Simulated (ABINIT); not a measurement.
Mn3PdN in ABINIT: tuning inner steps

Input of the first run (inner steps nline 2, nnsclo 1); the others differ in this setting and in those tied to it:

run.abi

```
# Pseudopotentials
pp_dirpath "./"
pseudos "Pd.GGA_PBE-JTH.xml, Mn.GGA_PBE-JTH.xml, N.GGA_PBE-JTH.xml"

# Structure
acell 3.979 3.979 3.979 Angstrom
rprim
     1.0000000000     0.0000000000     0.0000000000
     0.0000000000     1.0000000000     0.0000000000
     0.0000000000     0.0000000000     1.0000000000
ntypat 3
znucl 46 25 7
natom 5
typat 1 2 2 2 3
xred
     0.0000000000     0.0000000000     0.0000000000
     0.5000000000     0.5000000000     0.0000000000
     0.5000000000     0.0000000000     0.5000000000
     0.0000000000     0.5000000000     0.5000000000
     0.5000000000     0.5000000000     0.5000000000

# Plane-wave basis
ecut 26.0
pawecutdg 48.0
pawxcdev 0

# k points
kptopt 1
ngkpt 3 3 3
nshiftk 1
shiftk 0.0 0.0 0.0

# Exchange and correlation
ixc -106131

# Bands and occupations
nband 44
occopt 6
tsmear 0.05 eV

# Spin
nsppol 2
spinat
     0.0000000000     0.0000000000     0.0000000000
     0.0000000000     0.0000000000     4.0000000000
     0.0000000000     0.0000000000     4.0000000000
     0.0000000000     0.0000000000     4.0000000000
     0.0000000000     0.0000000000     0.0000000000

# SCF cycle
nstep 100
tolvrs 1.0e-9
nline 2
nnsclo 1

# Output
iomode 3
prtwf 0
prtden 0
prteig 0
prtebands 0
enunit 2
prtvol 2
```

Potentials or basis: JTH PAW PBE v2.0.

Launch:

```bash
$ mpirun --bind-to none -np 4 abinit run.abi > log 2>&1
```

Hardware: 4 MPI ranks on Arm Neoverse N1.

| inner steps | energy less the last converged row (meV/atom) | SCF cycles | wall time (s) |
| --- | --- | --- | --- |
| nline 1, nnsclo 1 | not converged | - | - |
| nline 2, nnsclo 1 | 0.00 | 52 | 130 |
| nline 3, nnsclo 1 | not converged | - | - |
| nline 4, nnsclo 1 | 0.00 | 86 | 250 |
| nline 6, nnsclo 1 | 0.00 | 56 | 170 |
| nline 8, nnsclo 1 | 0.00 | 37 | 120 |
| nline 2, nnsclo 2 | 0.00 | 39 | 120 |
| nline 4, nnsclo 2 | not converged | - | - |

Fastest here: nline 2, nnsclo 2 (120 s), level within noise with nline 2, nnsclo 1, nline 8, nnsclo 1; slowest of those that converged: nline 4, nnsclo 1 (250 s). These are single runs, one after another on one machine, so differences under about a fifth mean little.

Caveat: the k mesh is coarse (spacing up to 0.53 Å⁻¹), so the values aren't converged; only a ferromagnetic start was run, and an antiferromagnetic order may lie lower in energy.
